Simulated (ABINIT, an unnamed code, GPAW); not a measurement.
## One calculation of TaSeS, 3 ways

```xyz
3
Lattice="3.4333 0.0000 0.0000 -1.7167 2.9733 0.0000 0.0000 0.0000 6.3999" Properties=species:S:1:pos:R:3 pbc="T T T"
Ta    0.0524    0.0470    0.0697
Se    1.6929    0.9934    4.7784
S    -0.0022    2.0084    1.5906
```

The cell comes from a database or a generator and needn't be the stable form of this composition.

Atoms were shifted at random by some hundredths of an Å from the given cell, which wasn't relaxed again for these runs.

Alike in all runs: task single point; functional PBEsol; k mesh 9 × 9 × 4; occupations fermi-dirac, width 0.05 eV; no spin polarisation; no spin-orbit coupling. Pressure is positive in compression and, in plane waves, holds the error of the finite cutoff.

```tsv
program and potentials	plane-wave cutoff (eV)	notes	pressure (GPa)	largest force (eV/Å)
ABINIT, PseudoDojo NC SR PBEsol v0.4.1 standard	1170	11.67 valence electrons an atom on average	-4.25	0.621
unnamed code, all-electron LAPW, scalar-relativistic	-	-	-4.21	0.610
GPAW, PAW data sets generated for this functional	600	8.33 valence electrons an atom on average	-4.10	0.611
```

Force on atom 1 (Ta), eV/Å:

| program and potentials | x | y | z |
| --- | --- | --- | --- |
| ABINIT, PseudoDojo NC SR PBEsol v0.4.1 standard | -0.436 | -0.213 | 0.387 |
| unnamed code, all-electron LAPW, scalar-relativistic | -0.437 | -0.214 | 0.369 |
| GPAW, PAW data sets generated for this functional | -0.441 | -0.216 | 0.363 |

The pressure spans -4.25 (ABINIT, PseudoDojo NC SR PBEsol v0.4.1 standard) to -4.10 GPa (GPAW, PAW data sets generated for this functional), with all-electron results at -4.21.

Differences between rows come from potentials, basis sets and numerical settings, since the functional is the same but for its coding. Runs on potential files found faulty are left out.

Wall times with 3 atoms in the input: PBEsol single point in the unnamed code, 2 min on 2 threads of Arm Neoverse V2. The hosts were shared, so the times are rough. The unnamed code was a development build.
